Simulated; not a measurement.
Permittivity against band gap in insulators

Plane-wave DFT, PBEsol, scalar-relativistic PAW potentials, cutoff 420 eV, no spin-orbit coupling; no spin polarisation. Relaxed crystals; ε∞, Born charges and zone-centre modes by linear response, the static permittivity ε0 as ε∞ plus the sum over polar modes (harmonic, 0 K, means of the diagonal; stability checked at Γ only), gaps on the k mesh. A strong mode gives over 5 % of ε0 − ε∞.

| crystal | k mesh | gap (eV) | ε∞ | largest Born charge (e) | lowest strong polar mode (cm⁻¹) | ε0 |
| --- | --- | --- | --- | --- | --- | --- |
| Li₂O (Fm-3m) | 8×8×8 | 4.88 | 2.94 | 1.79 | 444 | 7.5 |
| Si₃N₄ (P6_3/m) | 6×6×8 | 4.20 | 4.32 | 3.37 | 348 | 8.3 |
| CaWO₄ (I4_1/a) | 6×6×6 | 4.09 | 3.93 | 4.60 | 134 | 11.5 |
| Al₂O₃ (R-3c) | 6×6×6 | 6.03 | 3.28 | 2.97 | 383 | 10.4 |

The lattice part ε0 − ε∞ is a sum over polar modes of terms that go as (mode charge)²/(Mω² V), with M the moving mass and V the cell volume. Mω² is the mode's spring constant, so weak springs, large Born charges and dense packing raise it. It is largest in CaWO₄ (I4_1/a) (7.6), which also has the lowest strong polar mode.

Problem. How thick may each film be at an equivalent oxide thickness of 1 nm, and which holds back direct tunnelling best?

Solution. A film of permittivity κ = ε0 and thickness t has the capacitance of SiO₂ (κ = 3.9) of thickness t × 3.9/κ, so t = κ/3.9 nm: Li₂O (Fm-3m) 1.9 nm, Si₃N₄ (P6_3/m) 2.1 nm, CaWO₄ (I4_1/a) 2.9 nm, Al₂O₃ (R-3c) 2.7 nm. The tunnelling current falls as exp(−2t√(2m*Φ)/ħ), so at fixed capacitance the exponent goes as κ√(m*Φ). Band offsets and tunnelling masses weren't computed; with a barrier in proportion to the gap and equal masses the measure is κ√E_g: Al₂O₃ (R-3c) 26, CaWO₄ (I4_1/a) 23, Si₃N₄ (P6_3/m) 17, Li₂O (Fm-3m) 17. By it Al₂O₃ (R-3c) and CaWO₄ (I4_1/a) lead, within 10 % of each other and too close to part. A real choice also needs offsets of over 1 eV to both bands of the channel, stability against it, and few traps; Kohn–Sham gaps are too small and ε∞ somewhat too large, and films are often amorphous or of another phase. Compounds of Li, Na, K, Rb or Cs are ruled out in practice, since their ions drift in the gate field and shift the threshold.

Cost: about 62 core-minutes for the runs cited, on Arm Neoverse V1, Arm Neoverse V2, Intel Xeon Platinum 8488C (Sapphire Rapids) (shared hosts).